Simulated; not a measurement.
# LaNbO4 (C2/c): the equilibrium volume, part 2 of 2

Aim: the volume at which the pressure of LaNbO4 (C2/c) vanishes.

DFT PBE, scalar-relativistic, plane waves, PAW.

**4. Full relaxation**

input.yaml reads:

```yaml
crystal:
  lattice:
    - [3.7663231245, -5.8495738911, -0.0633833524]
    - [3.7663231245, 5.8495738911, -0.0633833524]
    - [-3.5624419827, 0.0, 3.9632788254]
  atoms:
    - { symbol: La, position: [0.6266887148, 0.3733112852, 0.75] }
    - { symbol: La, position: [0.3733112852, 0.6266887148, 0.25] }
    - { symbol: Nb, position: [0.1143422082, 0.8856577918, 0.75] }
    - { symbol: Nb, position: [0.8856577918, 0.1143422082, 0.25] }
    - { symbol: O, position: [0.3577672767, 0.9448873184, 0.6578588566] }
    - { symbol: O, position: [0.0551126816, 0.6422327233, 0.8421411434] }
    - { symbol: O, position: [0.6422327233, 0.0551126816, 0.3421411434] }
    - { symbol: O, position: [0.9448873184, 0.3577672767, 0.1578588566] }
    - { symbol: O, position: [0.2812782344, 0.2079894718, 0.1682175359] }
    - { symbol: O, position: [0.7920105282, 0.7187217656, 0.3317824641] }
    - { symbol: O, position: [0.7187217656, 0.7920105282, 0.8317824641] }
    - { symbol: O, position: [0.2079894718, 0.2812782344, 0.6682175359] }
basis:
  ecutwfc: 420
kpoints:
  mp_grid: { grid: [4, 4, 6] }
hamiltonian:
  xc: pbe
scf:
  occupations: { method: gaussian, width: 0.02 }
output:
  forces: true
  stress: true
  eigenvalues: true
relax:
  adjacent_minimum: "off"
  f_tol: 0.005
  max_steps: 80
  cell: { stress_tol: 0.05 }
```

Command:

```console
> dft run input.yaml --threads 8 --pin off --max-ram 14336MiB --backend cpu --events-out ev --progress --plain --runs-dir out
```

What it wrote:

```text
Warning: RAYON_NUM_THREADS=8 ignored (pool sized by the plan → 8); use --threads N
Engine: dft, aarch64-unknown-linux-gnu
Pseudopotentials: kind: paw
Pseudopotential: La, paw, valence charge 11, recommended cutoff 420 eV (normal), La.paw
Pseudopotential: Nb, paw, valence charge 13, recommended cutoff 420 eV (normal), Nb.paw
Pseudopotential: O, paw, valence charge 6, recommended cutoff 420 eV (normal), O.paw
Functional definition: PBE
  parameter kappa = 0.804
  parameter beta = 0.06672455060314922
  exchange = pbe_x(kappa = kappa, mu = beta*pi^2/3)
  correlation = pbe_c(beta = beta)
Crystal: 12 atoms, lattice volume = 171.991 Å³
Basis set: ecut = 420 eV, 3357 PW (Γ), exchange–correlation on 96×96×72 points (8 copies of the dense FFT grid, shifted against one another)
Bands: 60, of which v1, the nominal top of the filled ones, is band 48 counted from 1 (47 counted from 0)
Symmetry: 4 space group operations
Space group: C2/c (ITA 15), of the structure as read, at distance tolerance 5.6e-5 Å
k-points: 34 of 96
Non-local potential: La, projectors of the file, l = 0: 3, l = 1: 2, l = 2: 2, l = 3: 3
Non-local potential: Nb, projectors of the file, l = 0: 3, l = 1: 2, l = 2: 2, l = 3: 1
Non-local potential: O, projectors of the file, l = 0: 2, l = 1: 2, l = 2: 1
PAW form: soft (Blöchl's): semilocal exchange-correlation on the pseudo side does not see the compensation charge
PAW one-centre angular grid: La, 590 points (default); XC on 64 Gauss nodes
PAW one-centre angular grid: Nb, 590 points (default); XC on 64 Gauss nodes
PAW one-centre angular grid: O, 110 points (default); XC on 64 Gauss nodes
Initial density: superposition of atomic densities (neutral atoms: chi_scale 0, normalization atom), corrected by the library's trained network
Initial wavefunctions: pseudopotential atomic-orbital guess
Functional: x = pbe(κ = 0.804, μ = 0.2195149727645171), c = pbe(β = 0.06672455060314922)
SCF iter   1: F=—  HF=-26162.345294 eV  |F-HF|=—  |Δ(HF+E_count)|=         —  Δρ=2.10e-3  dr2=4.39e-3  ethr=1.77e-3  ⟨swp⟩=6.9  Hψ=8650  notcnv=0
preconditioner: auto → Resta (q_TF=auto, 2.476 Å⁻¹)  ε∞=5.6  [insulator: Δε(μ)=3.980 eV  Ē_g=11.537 eV  σ=0.020 eV  W_gap=1.00  n_scr=36 (ndim 8)  ℏωp=24.7 eV  f_vac=0.029  D(μ)=0.00/eV (n_scr^D=0)  ε∞_Penn≈5.6]
SCF iter   2: F=—  HF=-26162.349330 eV  |F-HF|=—  |Δ(HF+E_count)|=   4.04e-3  Δρ=1.16e-3  dr2=8.56e-4  ethr=4.57e-6  ⟨swp⟩=3.0  Hψ=5247  notcnv=0  defer=264
SCF iter   3: F=—  HF=-26162.350368 eV  |F-HF|=—  |Δ(HF+E_count)|=   1.04e-3  Δρ=5.15e-4  dr2=2.61e-4  ethr=8.92e-7  ⟨swp⟩=2.1  Hψ=3166  notcnv=0  defer=264
SCF iter   4: F=—  HF=-26162.350543 eV  |F-HF|=—  |Δ(HF+E_count)|=   1.76e-4  Δρ=1.16e-4  dr2=2.22e-5  ethr=2.72e-7  ⟨swp⟩=2.2  Hψ=2854  notcnv=0  defer=264
SCF iter   5: F=—  HF=-26162.350370 eV  |F-HF|=—  |Δ(HF+E_count)|=   1.73e-4  Δρ=4.16e-5  dr2=3.41e-6  ethr=2.31e-8  ⟨swp⟩=2.0  Hψ=2584  notcnv=0  defer=264
SCF iter   6: F=—  HF=-26162.350373 eV  |F-HF|=—  |Δ(HF+E_count)|=   2.52e-6  Δρ=3.68e-5  dr2=2.14e-6  ethr=3.55e-9  ⟨swp⟩=2.0  Hψ=3111  notcnv=0  defer=264
SCF iter   7: F=-26162.350373 eV  HF=-26162.350372 eV  |F-HF|=9.63e-8  |Δ(HF+E_count)|=   1.87e-7  Δρ=7.42e-6  dr2=8.76e-8  ethr=1.04e-10  ⟨swp⟩=11.0  Hψ=11006  notcnv=0
SCF 1 converged in 7 iterations: F = -26162.350373 eV  dr2 = 8.76e-8
relax step   1: F+E_penalty+E_count = -26162.35037257 eV  Δ(F+E_penalty+E_count) = +0.000e0 eV  max|allowed force component| = 3.884e-2 eV/Å  Δτ_max = 0.0000 Å  P = +0.251 GPa  Ω = 171.991 Å³  (7 SCF iters, dr2 threshold 1.00e-7 eV, accepted)
Crystal: 12 atoms, lattice volume = 172.886 Å³
Basis set: ecut = 420 eV, 3381 PW (Γ), exchange–correlation on 96×96×72 points (8 copies of the dense FFT grid, shifted against one another)
Initial density: handed on by an earlier stage of this run
Initial wavefunctions: those handed on with the density
iter 1 solved again at ethr=3.51e-6 eV; its pass at ethr=3.10e-3 eV (dr2=3.37e-3 eV) is discarded
SCF iter   1: F=—  HF=-26162.348223 eV  |F-HF|=—  |Δ(HF+E_count)|=         —  Δρ=9.86e-4  dr2=3.02e-3  ethr=3.51e-6  ⟨swp⟩=2.5  Hψ=10046  notcnv=0
preconditioner: auto → Resta (q_TF=auto, 2.473 Å⁻¹)  ε∞=5.6  [insulator: Δε(μ)=3.974 eV  Ē_g=11.535 eV  σ=0.020 eV  W_gap=1.00  n_scr=36 (ndim 8)  ℏωp=24.6 eV  f_vac=0.030  D(μ)=0.00/eV (n_scr^D=0)  ε∞_Penn≈5.6]
SCF iter   2: F=—  HF=-26162.347682 eV  |F-HF|=—  |Δ(HF+E_count)|=   5.41e-4  Δρ=4.90e-4  dr2=4.60e-4  ethr=3.15e-6  ⟨swp⟩=3.6  Hψ=3528  notcnv=0
SCF iter   3: F=—  HF=-26162.347426 eV  |F-HF|=—  |Δ(HF+E_count)|=   2.56e-4  Δρ=2.41e-4  dr2=1.40e-4  ethr=4.79e-7  ⟨swp⟩=2.1  Hψ=2931  notcnv=0
SCF iter   4: F=—  HF=-26162.347407 eV  |F-HF|=—  |Δ(HF+E_count)|=   1.86e-5  Δρ=6.58e-5  dr2=9.39e-6  ethr=1.46e-7  ⟨swp⟩=2.2  Hψ=2951  notcnv=0
SCF iter   5: F=—  HF=-26162.347410 eV  |F-HF|=—  |Δ(HF+E_count)|=   2.35e-6  Δρ=2.47e-5  dr2=1.20e-6  ethr=9.79e-9  ⟨swp⟩=2.2  Hψ=3118  notcnv=0
SCF iter   6: F=—  HF=-26162.347410 eV  |F-HF|=—  |Δ(HF+E_count)|=   7.89e-7  Δρ=2.54e-5  dr2=1.08e-6  ethr=5.66e-10  ⟨swp⟩=9.4  Hψ=9994  notcnv=0
SCF iter   7: F=-26162.347410 eV  HF=-26162.347410 eV  |F-HF|=5.36e-8  |Δ(HF+E_count)|=   8.17e-8  Δρ=4.70e-6  dr2=4.45e-8  ethr=5.66e-10  ⟨swp⟩=3.0  Hψ=7123  notcnv=0
SCF 2 converged in 7 iterations: F = -26162.347410 eV  dr2 = 4.45e-8
relax step   2: F+E_penalty+E_count = -26162.34741037 eV  Δ(F+E_penalty+E_count) = +2.962e-3 eV  max|allowed force component| = 4.764e-2 eV/Å  Δτ_max = 0.0051 Å  P = -0.348 GPa  Ω = 172.886 Å³  energy of the carried Pulay correction = -3.024e-3 eV  (7 SCF iters, dr2 threshold 5.43e-7 eV, accepted)
Crystal: 12 atoms, lattice volume = 172.526 Å³
Basis set: ecut = 420 eV, 3377 PW (Γ), exchange–correlation on 96×96×72 points (8 copies of the dense FFT grid, shifted against one another)
iter 1 solved again at ethr=7.96e-7 eV; its pass at ethr=3.10e-3 eV (dr2=7.64e-4 eV) is discarded
SCF iter   1: F=—  HF=-26162.349916 eV  |F-HF|=—  |Δ(HF+E_count)|=         —  Δρ=7.30e-4  dr2=7.40e-4  ethr=7.96e-7  ⟨swp⟩=2.9  Hψ=10106  notcnv=0
preconditioner: auto → Resta (q_TF=auto, 2.474 Å⁻¹)  ε∞=5.6  [insulator: Δε(μ)=4.019 eV  Ē_g=11.536 eV  σ=0.020 eV  W_gap=1.00  n_scr=36 (ndim 8)  ℏωp=24.6 eV  f_vac=0.029  D(μ)=0.00/eV (n_scr^D=0)  ε∞_Penn≈5.6]
SCF iter   2: F=—  HF=-26162.349822 eV  |F-HF|=—  |Δ(HF+E_count)|=   9.47e-5  Δρ=3.87e-4  dr2=1.74e-4  ethr=7.71e-7  ⟨swp⟩=2.1  Hψ=2999  notcnv=0
SCF iter   3: F=—  HF=-26162.349626 eV  |F-HF|=—  |Δ(HF+E_count)|=   1.95e-4  Δρ=2.04e-4  dr2=6.26e-5  ethr=1.81e-7  ⟨swp⟩=2.0  Hψ=2851  notcnv=0
SCF iter   4: F=—  HF=-26162.349618 eV  |F-HF|=—  |Δ(HF+E_count)|=   8.21e-6  Δρ=3.57e-5  dr2=2.33e-6  ethr=6.52e-8  ⟨swp⟩=2.0  Hψ=2928  notcnv=0
SCF iter   5: F=-26162.349619 eV  HF=-26162.349619 eV  |F-HF|=8.37e-9  |Δ(HF+E_count)|=   7.78e-7  Δρ=1.27e-5  dr2=3.39e-7  ethr=6.80e-10  ⟨swp⟩=9.8  Hψ=9891  notcnv=0
SCF 3 converged in 5 iterations: F = -26162.349619 eV  dr2 = 3.39e-7
relax step   3: F+E_penalty+E_count = -26162.34961878 eV  Δ(F+E_penalty+E_count) = -2.208e-3 eV  max|allowed force component| = 1.694e-1 eV/Å  Δτ_max = 0.0061 Å  P = -0.090 GPa  Ω = 172.526 Å³  energy of the carried Pulay correction = -1.810e-3 eV  (5 SCF iters, dr2 threshold 6.53e-7 eV, accepted)
[... from here on, the SCF cycles and remarks between the steps are left out ...]
relax step   4: F+E_penalty+E_count = -26162.35120183 eV  Δ(F+E_penalty+E_count) = -1.583e-3 eV  max|allowed force component| = 3.407e-2 eV/Å  Δτ_max = 0.0069 Å  P = +0.006 GPa  Ω = 172.418 Å³  energy of the carried Pulay correction = -1.444e-3 eV  (5 SCF iters, dr2 threshold 1.20e-6 eV, accepted)
relax step   5: F+E_penalty+E_count = -26162.35243336 eV  Δ(F+E_penalty+E_count) = -1.232e-3 eV  max|allowed force component| = 3.618e-2 eV/Å  Δτ_max = 0.0176 Å  P = +0.151 GPa  Ω = 172.446 Å³  energy of the carried Pulay correction = -1.539e-3 eV  (7 SCF iters, dr2 threshold 7.26e-8 eV, accepted)
relax step   6: F+E_penalty+E_count = -26162.35433269 eV  Δ(F+E_penalty+E_count) = -1.899e-3 eV  max|allowed force component| = 1.876e-2 eV/Å  Δτ_max = 0.0355 Å  P = +0.172 GPa  Ω = 172.736 Å³  energy of the carried Pulay correction = -2.518e-3 eV  (7 SCF iters, dr2 threshold 4.13e-7 eV, accepted)
relax step   7: F+E_penalty+E_count = -26162.35422527 eV  Δ(F+E_penalty+E_count) = +1.074e-4 eV  max|allowed force component| = 2.278e-3 eV/Å  Δτ_max = 0.0162 Å  P = -0.012 GPa  Ω = 173.026 Å³  energy of the carried Pulay correction = -3.498e-3 eV  (6 SCF iters, dr2 threshold 3.10e-7 eV, accepted)
relax step   8: F+E_penalty+E_count = -26162.35417682 eV  Δ(F+E_penalty+E_count) = +4.845e-5 eV  max|allowed force component| = 3.152e-3 eV/Å  Δτ_max = 0.0057 Å  P = -0.006 GPa  Ω = 173.050 Å³  energy of the carried Pulay correction = -3.577e-3 eV  (9 SCF iters, accepted)
relax step   9: F+E_penalty+E_count = -26162.35990039 eV  Δ(F+E_penalty+E_count) = -5.724e-3 eV  max|allowed force component| = 3.179e-3 eV/Å  Δτ_max = 0.0000 Å  P = +0.053 GPa  Ω = 173.050 Å³  stress off target by 1.84e-1 GPa  SCF on the basis re-selected at this cell (its energy is not comparable with the rows above)  (7 SCF iters)
relax step  10: F+E_penalty+E_count = -26162.36006395 eV  Δ(F+E_penalty+E_count) = -1.636e-4 eV  max|allowed force component| = 2.229e-2 eV/Å  Δτ_max = 0.0280 Å  P = +0.013 GPa  Ω = 173.206 Å³  energy of the carried Pulay correction = -5.351e-4 eV  (7 SCF iters, dr2 threshold 8.49e-8 eV, accepted)
relax step  11: F+E_penalty+E_count = -26162.36017743 eV  Δ(F+E_penalty+E_count) = -1.135e-4 eV  max|allowed force component| = 1.689e-3 eV/Å  Δτ_max = 0.0029 Å  P = -0.003 GPa  Ω = 173.216 Å³  energy of the carried Pulay correction = -5.729e-4 eV  (5 SCF iters, dr2 threshold 3.10e-8 eV, accepted)
iter 1 solved again at ethr=1.06e-7 eV; its pass at ethr=3.10e-3 eV (dr2=1.01e-4 eV) is discarded
SCF iter   1: F=—  HF=-26162.361271 eV  |F-HF|=—  |Δ(HF+E_count)|=         —  Δρ=8.78e-5  dr2=7.89e-7  ethr=1.06e-7  ⟨swp⟩=5.0  Hψ=15277  notcnv=0
preconditioner: auto → Resta (q_TF=auto, 2.473 Å⁻¹)  ε∞=5.5  [insulator: Δε(μ)=4.155 eV  Ē_g=11.542 eV  σ=0.020 eV  W_gap=1.00  n_scr=36 (ndim 8)  ℏωp=24.6 eV  f_vac=0.029  D(μ)=0.00/eV (n_scr^D=0)  ε∞_Penn≈5.5]
SCF iter   2: F=—  HF=-26162.361204 eV  |F-HF|=—  |Δ(HF+E_count)|=   6.62e-5  Δρ=4.48e-5  dr2=2.18e-7  ethr=8.22e-10  ⟨swp⟩=2.1  Hψ=3297  notcnv=0
SCF iter   3: F=—  HF=-26162.361240 eV  |F-HF|=—  |Δ(HF+E_count)|=   3.61e-5  Δρ=8.48e-6  dr2=9.79e-8  ethr=2.27e-10  ⟨swp⟩=2.0  Hψ=3332  notcnv=0
SCF iter   4: F=—  HF=-26162.361241 eV  |F-HF|=—  |Δ(HF+E_count)|=   1.41e-7  Δρ=9.48e-7  dr2=7.86e-10  ethr=1.02e-10  ⟨swp⟩=2.0  Hψ=2848  notcnv=0
SCF iter   5: F=—  HF=-26162.361241 eV  |F-HF|=—  |Δ(HF+E_count)|=   3.47e-9  Δρ=2.98e-7  dr2=1.51e-10  ethr=1.00e-12  ⟨swp⟩=7.7  Hψ=9057  notcnv=0
SCF iter   6: F=-26162.361241 eV  HF=-26162.361241 eV  |F-HF|=1.46e-11  |Δ(HF+E_count)|=  3.09e-10  Δρ=7.35e-8  dr2=9.03e-12  ethr=1.00e-12  ⟨swp⟩=4.0  Hψ=6795  notcnv=0
SCF 12 converged in 6 iterations: F = -26162.361241 eV  dr2 = 9.03e-12
relax step  12: F+E_penalty+E_count = -26162.36124053 eV  Δ(F+E_penalty+E_count) = -1.063e-3 eV  max|allowed force component| = 1.721e-3 eV/Å  Δτ_max = 0.0000 Å  P = +0.001 GPa  Ω = 173.216 Å³  stress off target by 4.83e-2 GPa  SCF on the basis re-selected at this cell (its energy is not comparable with the rows above)  (6 SCF iters)
basis re-selected at this cell: Δ(F+E_penalty+E_count) = -1.063e-3 eV, ΔP = +0.004 GPa vs the last step (what re-selecting the basis moved, of the pressure what is left beyond the Pulay correction that the steps carried, after the strain that the cell walked since its last selection, with what the two solves' SCF thresholds leave and, on support functions, any second-order correction that the steps lacked; it is no measure of the basis error at this ecutwfc). This SCF's stress stands 4.83e-2 GPa from its target on what of the cell is left free (relax.cell.stress_tol is 5.00e-2 GPa) and its largest allowed force component is 1.72e-3 eV/Å (relax.f_tol is 5.00e-3 eV/Å): within both
SCF converged after 6 iterations
Free energy (F): -26162.361241 eV
Harris-Foulkes:  -26162.361241 eV  (|F-HF|=1.46e-11)
Internal energy: -26162.361241 eV  (E = F + TS)
E sigma→0 (E₀):  -26162.361241 eV
Fermi energy:    10.386097 eV
--- Per-component energies (eV) ---
  E_band       = -404.448748
  E_kinetic    = 2571.635324
  E_local      = -5517.643164  (includes V_loc(G=0)·N_el)
  E_nonlocal   = 807.679510
  E_hartree    = 1917.916527
  E_xc         = -1221.886628
  E_vxc        = -1475.893388  (∫ρ·V_xc dr)
  E_paw        = -18242.073772  (= ΣΔE_a)
  E_vpaw       = -626.079612  (= ΣTr[D̂ρ^β])
  E_aug_tail   = 0.019476  (compensation charges beyond the density's cutoff)
  E_ewald      = -6478.008514
  E_smearing   = -0.000000  (= −TS)
  E_closure    = 0.000000  (closes the sum)
  Σ components = -26162.361241   (vs F -26162.361241, Δ=0.00e0)
--- Forces (eV/Å), atoms counted from 1 ---
  atom   1  La     0.00000000    -0.00018693     0.00000000
  atom   2  La    -0.00000000     0.00018693     0.00000000
  atom   3  Nb     0.00000000    -0.00117445    -0.00000000
  atom   4  Nb    -0.00000000     0.00117445     0.00000000
  atom   5  O      0.00088255    -0.00079008    -0.00018405
  atom   6  O     -0.00088255    -0.00079008     0.00018405
  atom   7  O     -0.00088255     0.00079008     0.00018405
  atom   8  O      0.00088255     0.00079008    -0.00018405
  atom   9  O      0.00051718     0.00082068     0.00172093
  atom  10  O     -0.00051718     0.00082068    -0.00172093
  atom  11  O     -0.00051718    -0.00082068    -0.00172093
  atom  12  O      0.00051718    -0.00082068     0.00172093
  max |Σ_I F_I| component: 0.00e0 eV/Å
--- Stress (GPa, compression-positive) ---
        0.036915      -0.000000      -0.028778
       -0.000000      -0.009953       0.000000
       -0.028778       0.000000      -0.024530
  P = ⅓ Tr σ = 0.0008 GPa (0.008 kbar)
--- Band table (eV; the first three rows and the last of 34) ---
  k-point 0: bands = ["-45.6343", "-45.6315", "-21.9536", "-21.9469", "-21.9442", "-21.9387", "-21.9332", "-21.8880", "-21.4060", "-21.3059", "-8.3687", "-8.1326", "-7.8859", "-7.8749", "-7.7485", "-7.7306", "-7.5969", "-7.4592", "-4.8751", "-4.7009", "-4.6967", "-4.4640", "-4.4516", "-4.3050", "4.6079", "4.7130", "4.7287", "4.8499", "4.9685", "5.4228", "5.5904", "5.8661", "5.9159", "6.0645", "6.0956", "6.2426", "6.6864", "6.7515", "6.7701", "7.0520", "7.1493", "7.1732", "7.4538", "7.4809", "7.7537", "7.8744", "8.2761", "8.2914", "12.7213", "12.7529", "12.9473", "12.9954", "13.3098", "13.3252", "13.3511", "13.3632", "13.4125", "13.5304", "13.5370", "13.5386"]
  k-point 1: bands = ["-45.6341", "-45.6317", "-21.9542", "-21.9487", "-21.9472", "-21.9453", "-21.9266", "-21.8900", "-21.3916", "-21.3113", "-8.3553", "-8.3255", "-7.9481", "-7.8463", "-7.7999", "-7.6031", "-7.5500", "-7.3405", "-4.9347", "-4.6851", "-4.5934", "-4.5834", "-4.4921", "-4.2231", "4.5621", "4.6230", "4.8092", "5.0667", "5.3640", "5.3732", "5.5956", "5.6791", "5.8200", "5.8525", "6.1481", "6.2684", "6.4843", "6.6315", "6.8306", "7.1347", "7.1367", "7.2885", "7.3317", "7.5650", "7.8959", "7.9432", "8.0655", "8.1908", "12.6634", "12.7033", "12.9644", "13.0536", "13.3007", "13.3475", "13.3993", "13.4083", "13.4689", "13.4707", "13.5310", "13.5556"]
  k-point 2: bands = ["-45.6336", "-45.6322", "-21.9555", "-21.9539", "-21.9499", "-21.9456", "-21.9161", "-21.8962", "-21.3685", "-21.3290", "-8.3563", "-8.2648", "-8.0813", "-7.8550", "-7.7375", "-7.6761", "-7.4578", "-7.3605", "-4.9614", "-4.7600", "-4.6404", "-4.5575", "-4.4086", "-4.1731", "4.7021", "4.8934", "5.0332", "5.1346", "5.2168", "5.2689", "5.4547", "5.7594", "5.7856", "5.8465", "6.1974", "6.2565", "6.4542", "6.7780", "6.9289", "6.9975", "7.0084", "7.3715", "7.3833", "7.6284", "7.6410", "7.7053", "8.0682", "8.1310", "12.5302", "12.5518", "12.9710", "13.0070", "13.2646", "13.2742", "13.3726", "13.4207", "13.4513", "13.5119", "13.5358", "13.5496"]
  k-point 33: bands = ["-45.6329", "-45.6329", "-21.9522", "-21.9522", "-21.9503", "-21.9503", "-21.9048", "-21.9048", "-21.3504", "-21.3504", "-8.1762", "-8.1762", "-8.0792", "-8.0792", "-7.6171", "-7.6171", "-7.5486", "-7.5486", "-4.8924", "-4.8924", "-4.6054", "-4.6054", "-4.2348", "-4.2348", "4.8558", "4.8558", "5.1158", "5.1158", "5.3135", "5.3135", "5.5437", "5.5437", "5.9811", "5.9811", "6.1797", "6.1797", "6.5835", "6.5835", "6.8468", "6.8468", "7.1690", "7.1690", "7.4950", "7.4950", "7.8151", "7.8151", "7.9678", "7.9678", "12.4748", "12.4748", "12.9225", "12.9225", "13.2947", "13.2947", "13.3683", "13.3683", "13.4654", "13.4654", "13.5466", "13.5466"]
--- Relaxed structure (10 steps of the walk, 10 accepted, 2 SCFs on fresh bases) ---
  F+E_penalty+E_count = -26162.36124053 eV   max|allowed force component| = 1.721e-3 eV/Å   (the final SCF, on the basis selected at the relaxed cell)
  cell:  # Å, volume = 173.2165 Å³
    - [3.830968715815128, -5.870450785540626, -0.12558692308620473]
    - [3.830968715815128, 5.870450785540626, -0.12558692308620473]
    - [-3.6888981418116185, 6.313946402183606e-18, 3.9719799550178196]
  atoms:
    - { symbol: La, position: [0.6251955810214451, 0.3748044189785549, 0.7500000000000002] }
    - { symbol: La, position: [0.3748044189785548, 0.625195581021445, 0.25000000000000006] }
    - { symbol: Nb, position: [0.1238523186048073, 0.8761476813951926, 0.7500000000000002] }
    - { symbol: Nb, position: [0.8761476813951926, 0.12385231860480726, 0.25000000000000006] }
    - { symbol: O, position: [0.3666786492709607, 0.9474555364867978, 0.6613620662256232] }
    - { symbol: O, position: [0.05254446351320208, 0.6333213507290392, 0.838637933774377] }
    - { symbol: O, position: [0.6333213507290392, 0.05254446351320205, 0.3386379337743768] }
    - { symbol: O, position: [0.9474555364867981, 0.36667864927096105, 0.1613620662256233] }
    - { symbol: O, position: [0.28536257199442594, 0.20610144443783557, 0.1550077722440603] }
    - { symbol: O, position: [0.7938985555621642, 0.714637428005574, 0.34499222775593974] }
    - { symbol: O, position: [0.7146374280055741, 0.7938985555621643, 0.8449922277559397] }
    - { symbol: O, position: [0.2061014444378355, 0.2853625719944259, 0.6550077722440604] }
```

Wall time 46 s (8 threads of Arm Neoverse V1, shared host); peak memory 1 GiB.

The steps of the relaxation:

```csv
step,energy from step 1 (meV/atom),largest force component (eV/Å),pressure (GPa),volume (Å³/atom)
1,0.0,0.039,0.25,14.333
2,0.2,0.048,-0.35,14.407
3,0.1,0.169,-0.09,14.377
4,-0.1,0.034,0.01,14.368
5,-0.2,0.036,0.15,14.371
6,-0.3,0.019,0.17,14.395
7,-0.3,0.002,-0.01,14.419
8,-0.3,0.003,-0.01,14.421
9,-0.8,0.003,0.05,14.421
10,-0.8,0.022,0.01,14.434
11,-0.8,0.002,0.00,14.435
12,-0.9,0.002,0.00,14.435
```

Step 1 is the start. Step 9 repeats a cell on a basis chosen anew, so the energy can jump there without a move. Step 12 repeats the geometry before it on a plane-wave basis chosen anew for the final cell, which shifts the energy by -0.1 meV/atom.

This gives: volume 14.435 Å³/atom, pressure 0.00 GPa, mesh gap 4.15 eV.

**5. The volume search in one table**

```csv
step,level,mesh,relaxed,volume (Å³/atom),pressure (GPa)
2,PBE,4×4×4,nothing,13.990,4.89
3,PBE,4×4×6,all,14.333,0.25
4,PBE,4×4×6,all,14.435,0.00
```

The cell before and after:

| cell as typed | before | after | change |
| --- | --- | --- | --- |
| a (Å) | 6.853 | 7.011 | +2.3 % |
| b (Å) | 6.853 | 7.011 | +2.3 % |
| c (Å) | 5.219 | 5.421 | +3.9 % |
| α (°) | 110.61 | 112.64 | +2.04° |
| β (°) | 110.61 | 112.64 | +2.04° |
| γ (°) | 114.98 | 113.72 | -1.26° |
| volume (Å³/atom) | 13.990 | 14.435 | +3.2 % |
| shortest distance (Å) | 1.849 | 1.873 | +1.3 % |
| space group | C2/c | C2/c | same |

**6. Summary of results**

This closing draws on all 2 parts. Changes of volume or cell count from the first structure of part 1.

```
         quantity                                                                        value
           volume                                                               14.435 Å³/atom
         pressure                                                                     0.00 GPa
conventional cell  a = 7.666 Å, b = 11.741 Å, c = 5.421 Å, α = 90.00°, β = 134.76°, γ = 90.00°
  gap on the mesh                                                                      4.15 eV
```

What this shows: From the first run shown, the volume went from 13.99 to 14.43 Å³/atom (+3.2 %) in 3 runs, where the pressure is zero within 0.01 GPa.

These are semilocal Kohn-Sham gaps, which aren't the measured quantity. Such gaps usually fall short of the measured ones.
